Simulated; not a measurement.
Na6S2O8ClF (Fm-3m) from a database structure at its r2SCAN geometry, run at 2 levels of theory. No spin polarisation and no zero-point or thermal motion.

The r2SCAN input:
```yaml
crystal:
  lattice:
    - [0.0, 5.0174012908, 5.0174012908]
    - [5.0174012908, 0.0, 5.0174012908]
    - [5.0174012908, 5.0174012908, 0.0]
  atoms:
    - { symbol: Na, position: [0.7781299389, 0.2218700611, 0.2218700611] }
    - { symbol: Na, position: [0.2218700611, 0.7781299389, 0.2218700611] }
    - { symbol: Na, position: [0.2218700611, 0.2218700611, 0.7781299389] }
    - { symbol: Na, position: [0.2218700611, 0.7781299389, 0.7781299389] }
    - { symbol: Na, position: [0.7781299389, 0.7781299389, 0.2218700611] }
    - { symbol: Na, position: [0.7781299389, 0.2218700611, 0.7781299389] }
    - { symbol: S, position: [0.75, 0.75, 0.75] }
    - { symbol: S, position: [0.25, 0.25, 0.25] }
    - { symbol: Cl, position: [0.5, 0.5, 0.5] }
    - { symbol: O, position: [0.1646641209, 0.5060076373, 0.1646641209] }
    - { symbol: O, position: [0.8353358791, 0.8353358791, 0.4939923627] }
    - { symbol: O, position: [0.8353358791, 0.8353358791, 0.8353358791] }
    - { symbol: O, position: [0.4939923627, 0.8353358791, 0.8353358791] }
    - { symbol: O, position: [0.1646641209, 0.1646641209, 0.1646641209] }
    - { symbol: O, position: [0.5060076373, 0.1646641209, 0.1646641209] }
    - { symbol: O, position: [0.1646641209, 0.1646641209, 0.5060076373] }
    - { symbol: O, position: [0.8353358791, 0.4939923627, 0.8353358791] }
    - { symbol: F, position: [0.0, 0.0, 0.0] }
kpoints:
  mp_grid: { grid: [4, 4, 4] }
  band_path:
    path:
      - [0.0, 0.0, 0.0]
      - [0.5, 0.0, 0.5]
      - [0.625, 0.25, 0.625]
      - [0.375, 0.375, 0.75]
      - [0.5, 0.5, 0.5]
      - [0.5, 0.25, 0.75]
      - [0.0, 0.458333, 0.458333]
    npoints: 1
hamiltonian:
  xc: r2scan
scf:
  occupations: { method: fixed }
  n_extra_bands: 8
output:
  forces: true
  stress: true
  eigenvalues: true
  write_density: true
  write_potential: true
  elf: true
  volumetric_format: npy
```

Main results, then, where recorded, the levels near the gap in eV from the Fermi energy (columns number the bands from 0), one row a point of the path (Γ, X, U, K, L, W, Γ–X (0.92)):
```
Crystal: 18 atoms, lattice volume = 252.619 Å³
Symmetry: 48 space group operations
Space group: Fm-3m (ITA 225)
```
```
Basis set: ecut = 500 eV, 6375 PW (Γ)
k-points: 8 of 64
SCF converged after 8 iterations
Free energy (F): -17199.368749 eV
Fermi energy:    2.087707 eV
--- Forces (eV/Å), atoms counted from 1 ---
  atom   1  Na    -0.00056      0.00000      0.00000
  atom   2  Na      0.00000    -0.00056      0.00000
  atom   3  Na      0.00000      0.00000    -0.00056
  atom   4  Na      0.00056      0.00000      0.00000
  atom   5  Na      0.00000      0.00000      0.00056
  atom   6  Na      0.00000      0.00056      0.00000
  atom   7  S       0.00000      0.00000      0.00000
  atom   8  S       0.00000      0.00000      0.00000
  atom   9  Cl      0.00000      0.00000      0.00000
  atom  10  O       0.00122    -0.00122      0.00122
  atom  11  O     -0.00122    -0.00122      0.00122
  atom  12  O       0.00122      0.00122      0.00122
  atom  13  O       0.00122    -0.00122    -0.00122
  atom  14  O     -0.00122    -0.00122    -0.00122
  atom  15  O     -0.00122      0.00122      0.00122
  atom  16  O       0.00122      0.00122    -0.00122
  atom  17  O     -0.00122      0.00122    -0.00122
  atom  18  F       0.00000      0.00000      0.00000
--- Stress (GPa, compression-positive) ---
        0.005923       0.000000       0.000000
        0.000000       0.005923       0.000000
        0.000000       0.000000       0.005923
  P = ⅓ Tr σ = 0.0059 GPa (0.059 kbar)
```
```tsv
band_60	band_61	band_62	band_63	band_64	band_65	band_66
-0.405	-0.006	-0.006	-0.006	5.620	9.218	9.218
-0.251	-0.200	-0.200	0.000	7.592	7.777	8.190
-0.240	-0.221	-0.182	-0.009	7.470	7.858	8.136
-0.240	-0.221	-0.182	-0.009	7.470	7.858	8.136
-0.341	-0.157	-0.157	-0.023	6.833	7.840	8.645
-0.226	-0.226	-0.189	-0.010	7.611	7.927	7.927
-0.257	-0.193	-0.193	0.000	7.408	7.960	8.203
```

The r2SCAN gap is indirect, 5.62 eV (X to Γ), below the direct gap of 5.63 eV at Γ. Least and direct gap differ so little that the kind isn't settled.

Problem. In the first input these blocks are replaced (the band path and keys that only write files left aside):
```yaml
hamiltonian:
  xc: pbe0
```
What comes out?

Solution.
```
Basis set: ecut = 420 eV, 4957 PW (Γ)
k-points: 8 of 64
Exchange kernel: α = 0.2500, full range, Wigner–Seitz truncation, v(0) = 22165.4451 eV·Å³, q-mesh 4×4×4
hybrid outer 1: dexx = +5.049e-2 eV, tail = 1.18e-4 eV
hybrid outer 2: dexx = +3.781e-6 eV, tail = 5.92e-8 eV, Δε = 2.43e-3 eV, ΔF = 1.10e-2 eV/Å
hybrid outer 3: dexx = +1.786e-9 eV, tail = 1.60e-9 eV, Δε = 7.82e-5 eV, ΔF = 7.12e-5 eV/Å
hybrid SCF converged: 3 outer / 14 inner (+2 warm-up)
Free energy (F): -17165.378923 eV
Fermi energy:    0.833793 eV
--- Forces (eV/Å), atoms counted from 1 ---
  atom   1  Na      0.02696      0.00000      0.00000
  atom   2  Na      0.00000      0.02696      0.00000
  atom   3  Na      0.00000      0.00000      0.02696
  atom   4  Na    -0.02696      0.00000      0.00000
  atom   5  Na      0.00000      0.00000    -0.02696
  atom   6  Na      0.00000    -0.02696      0.00000
  atom   7  S       0.00000      0.00000      0.00000
  atom   8  S       0.00000      0.00000      0.00000
  atom   9  Cl      0.00000      0.00000      0.00000
  atom  10  O     -0.27331      0.27331    -0.27331
  atom  11  O       0.27331      0.27331    -0.27331
  atom  12  O     -0.27331    -0.27331    -0.27331
  atom  13  O     -0.27331      0.27331      0.27331
  atom  14  O       0.27331      0.27331      0.27331
  atom  15  O       0.27331    -0.27331    -0.27331
  atom  16  O     -0.27331    -0.27331      0.27331
  atom  17  O       0.27331    -0.27331      0.27331
  atom  18  F       0.00000      0.00000      0.00000
--- Stress (GPa, compression-positive) ---
       -0.104231       0.000000       0.000000
        0.000000      -0.104231       0.000000
        0.000000       0.000000      -0.104231
  P = ⅓ Tr σ = -0.1042 GPa (-1.042 kbar)
```
```tsv
band_60	band_61	band_62	band_63	band_64	band_65	band_66
-0.427	-0.006	-0.006	-0.006	7.488	11.189	11.189
-0.262	-0.210	-0.210	0.000	9.447	9.719	10.149
-0.252	-0.233	-0.191	-0.009	9.338	9.803	10.069
-0.252	-0.233	-0.191	-0.009	9.338	9.803	10.069
-0.356	-0.165	-0.165	-0.024	8.713	9.775	10.569
-0.236	-0.236	-0.199	-0.010	9.464	9.875	9.875
-0.269	-0.202	-0.202	0.000	9.286	9.879	10.162
```
PBE0 gives an indirect gap of 7.488 eV, from X to Γ; the least direct gap is 7.494 eV at Γ. Least and direct gap differ so little that the kind isn't settled. The mean stress, -0.1 GPa, is small, and the program warns that its thresholds are loose for a hybrid's stress.

Totals of different functionals can't be compared.

Wall-clock times with 18 atoms in the input: PBE band structure, 11 s; r2SCAN single point, 12 s; r2SCAN relaxation, 25 s; PBE relaxation, 27 s; PBE0 single point, 90 s. They ran on one NVIDIA H100 GPU, with 4 threads of AMD EPYC 7R13 (Zen 3). The times give a sense of scale, and aren't a controlled comparison. The hosts were shared, and the program was a development build.
